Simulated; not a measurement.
These are results of DFT PBE, scalar-relativistic, plane waves, PAW, not measurements. All cells share a 420 eV cutoff and Γ-centred k meshes spaced about 0.3 Å⁻¹ or finer (0.25 for metals, 2π included). No spin polarisation. Cell and atoms relax within the symmetry of the start, first on a coarse mesh.

One candidate of a structure search for BeSe was built on the sites of a database cell of GeRh (Pnma), with a guessed size:

```yaml
crystal:
  lattice:
    - [5.82147, 0.00000, 0.00000]
    - [0.00000, 3.38029, 0.00000]
    - [0.00000, 0.00000, 6.62684]
  atoms:
    - { symbol: Be, position: [0.80826, 0.75000, 0.93643] }
    - { symbol: Be, position: [0.19174, 0.25000, 0.06357] }
    - { symbol: Be, position: [0.30826, 0.75000, 0.56357] }
    - { symbol: Be, position: [0.69174, 0.25000, 0.43643] }
    - { symbol: Se, position: [0.99544, 0.75000, 0.29662] }
    - { symbol: Se, position: [0.00456, 0.25000, 0.70338] }
    - { symbol: Se, position: [0.49544, 0.75000, 0.20338] }
    - { symbol: Se, position: [0.50456, 0.25000, 0.79662] }
```

Question: Where does the relaxation end?

Answer: It goes from Pnma at 16.3 Å³/atom to Pnma at 19.1 Å³/atom. Conventional cell: a = 6.479 Å, b = 3.711 Å, c = 6.357 Å. Be has 4 Se at 2.22–2.28 Å and 2 Be at 2.88 Å; around Se lie 4 Be at 2.22–2.28 Å.

```cif
data_structure
_symmetry_space_group_name_H-M 'P 1'
_symmetry_Int_Tables_number 1
_cell_length_a 6.4790
_cell_length_b 3.7111
_cell_length_c 6.3573
_cell_angle_alpha 90.000
_cell_angle_beta 90.000
_cell_angle_gamma 90.000
_cell_volume 152.86
loop_
_atom_site_label
_atom_site_type_symbol
_atom_site_fract_x
_atom_site_fract_y
_atom_site_fract_z
_atom_site_occupancy
Be1 Be 0.85664 0.75000 0.09248 1
Be2 Be 0.14336 0.25000 0.90752 1
Be3 Be 0.35664 0.75000 0.40752 1
Be4 Be 0.64336 0.25000 0.59248 1
Se1 Se 0.20858 0.75000 0.09174 1
Se2 Se 0.79143 0.25000 0.90826 1
Se3 Se 0.70857 0.75000 0.40826 1
Se4 Se 0.29142 0.25000 0.59174 1
```

Question: Compare it with the best structure found for BeSe at this level.

Answer: It lies 104 meV/atom above the lowest cell, into which a cell as deposited in COD also relaxes. That cell is of the zinc blende type. Space group F-43m (No. 216), cubic, a = 5.179 Å. Be is surrounded by 4 Se at 2.24 Å; Se has 4 Be at 2.24 Å. Counting Se atoms around Be (those within 1.25 times the shortest such distance or 1.15 times the sum of covalent radii, 1.27 where that leaves under three), the guess's end and the lowest cell both have Be 4. The lowest cell has 17.4 Å³/atom and a gap of 2.68 eV on its mesh, against a gap of 3.42 eV for the guess's end.

Kohn–Sham gaps at this level usually fall short of measured ones. The guess's end is held by its symmetry and can be a saddle point. Forms with larger cells weren't tried and may lie lower. Some types were kept out of the candidates beforehand, so the set may lack a known form.

The guessed cell opens into a tetrahedral network, but not that of zinc blende. Local coordination and bond lengths are nearly the same in both, so the 104 meV/atom penalty probably comes from how the tetrahedra are linked. In the relaxed Pnma cell they share edges, which brings Be atoms to 2.88 Å from each other, whereas in zinc blende they share only corners. Edge sharing strains the angles favoured by sp³ bonding and increases the repulsion between positively charged Be centres. The short Be–Be contact is therefore better read as a consequence of the shared edges than as a metal–metal bond.

Zinc blende as the lowest cell agrees with the known ambient form of BeSe. The Pnma cell is both higher in energy and less dense, so moderate compression should not favour it over zinc blende. Its wider gap is no sign of greater stability: the gap depends on the band-edge states, and the altered network probably shifts the conduction-band minimum, which in zinc blende BeSe lies away from the zone centre.

Cost: 5 of the runs behind this (PBE cell relaxation; inputs of 2 to 8 atoms) needed 3.1 s to 2 min of wall time each (median 5 s), on one thread of Intel Xeon Platinum 8259CL (Skylake/Cascade Lake). Launch command: `dft run input.yaml --threads 1 --pin off --max-ram 2560MiB --backend cpu --events-out ev --progress --plain --runs-dir out`. The hosts were shared, so the times are rough. The program was a development build.
